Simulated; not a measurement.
Calculated 79Br NMR of the central transition for ScH11Br2O6

Cell: a computed structure from the Materials Project (it need not be an observed phase), atoms as given.

```cif
data_structure
_symmetry_space_group_name_H-M 'P 1'
_symmetry_Int_Tables_number 1
_cell_length_a 7.6060
_cell_length_b 8.4990
_cell_length_c 8.7852
_cell_angle_alpha 96.330
_cell_angle_beta 114.975
_cell_angle_gamma 101.307
_cell_volume 492.76
loop_
_atom_site_label
_atom_site_type_symbol
_atom_site_fract_x
_atom_site_fract_y
_atom_site_fract_z
_atom_site_occupancy
Sc1 Sc 0.12094 0.15903 0.67342 1
Sc2 Sc 0.87906 0.84097 0.32658 1
H3 H 0.94102 0.17341 0.33030 1
H4 H 0.05898 0.82659 0.66970 1
H5 H 0.91753 0.15445 0.88504 1
H6 H 0.08247 0.84555 0.11496 1
H7 H 0.85462 0.96961 0.78109 1
H8 H 0.14538 0.03039 0.21891 1
H9 H 0.53311 0.16286 0.89316 1
H10 H 0.46689 0.83714 0.10684 1
H11 H 0.41355 0.98078 0.77974 1
H12 H 0.58645 0.01922 0.22026 1
H13 H 0.39558 0.45166 0.66649 1
H14 H 0.60442 0.54834 0.33351 1
H15 H 0.36042 0.30912 0.51569 1
H16 H 0.63958 0.69088 0.48431 1
H17 H 0.80299 0.31773 0.52701 1
H18 H 0.19701 0.68227 0.47299 1
H19 H 0.96600 0.44098 0.70621 1
H20 H 0.03400 0.55902 0.29379 1
H21 H 0.33738 0.31556 0.02956 1
H22 H 0.66262 0.68444 0.97044 1
H23 H 0.25755 0.45657 0.93722 1
H24 H 0.74245 0.54343 0.06278 1
Br25 Br 0.14416 0.68928 0.91893 1
Br26 Br 0.85584 0.31072 0.08107 1
Br27 Br 0.53355 0.74673 0.69412 1
Br28 Br 0.46645 0.25327 0.30588 1
O29 O 0.96495 0.09708 0.40855 1
O30 O 0.03505 0.90292 0.59145 1
O31 O 0.94901 0.07857 0.81195 1
O32 O 0.05099 0.92143 0.18805 1
O33 O 0.39705 0.08781 0.81720 1
O34 O 0.60295 0.91219 0.18280 1
O35 O 0.32885 0.33469 0.61240 1
O36 O 0.67115 0.66531 0.38760 1
O37 O 0.93810 0.33864 0.62498 1
O38 O 0.06190 0.66136 0.37502 1
O39 O 0.28739 0.34978 0.91826 1
O40 O 0.71261 0.65022 0.08174 1
```

Atom numbers follow the list; atoms alike are taken as one site, whose name carries the number of the first.

All values are calculated (DFT, PBE, plane waves and PAW, scalar-relativistic, 420 eV cutoff, Γ-centred 3×3×3 k-points, Fermi–Dirac smearing 0.02 eV), not measured.

79Br has I = 3/2 and Q = 308.7 mb (Pyykkö 2018); at 35.2 T its Larmor frequency is ν₀ = 376.8 MHz. Only the quadrupole interaction is simulated: positions count from each site's isotropic chemical shift, and shift anisotropy, dipolar and J coupling are left out.

Q: Give C_Q, η, the quadrupolar product P_Q = |C_Q|(1 + η²/3)^½, the second-order isotropic shift and the breadth of the pattern (static powder) for each Br site.

A: 

```
site                                  first shell  C_Q (MHz)     η  P_Q (MHz)  δ_QIS (ppm)  breadth (kHz)
Br25  5 H at 2.29–2.50 Å; also 5 O at 3.28–3.46 Å      -56.7  0.90       63.9         -719           2028
Br27  6 H at 2.34–2.54 Å; also 6 O at 3.33–3.48 Å      -12.2  0.53       12.8        -28.8           76.2
```

δ_QIS = −(ν_Q²/30ν₀²)[I(I+1) − 3/4](1 + η²/3) × 10⁶ ppm with ν_Q = 3|C_Q|/[2I(2I−1)]; it falls as 1/B₀² in ppm, and the breadth as 1/B₀ in kHz.

Time and hardware: the run behind this (40 atoms in its input) needed 75 s on one thread of Intel Xeon Platinum 8488C (Sapphire Rapids). Command: `dft run input.yaml --threads 1 --pin off --max-ram 2560MiB --backend cpu --events-out ev --progress --plain --runs-dir out`. The host was shared with other jobs. The program was a development build.
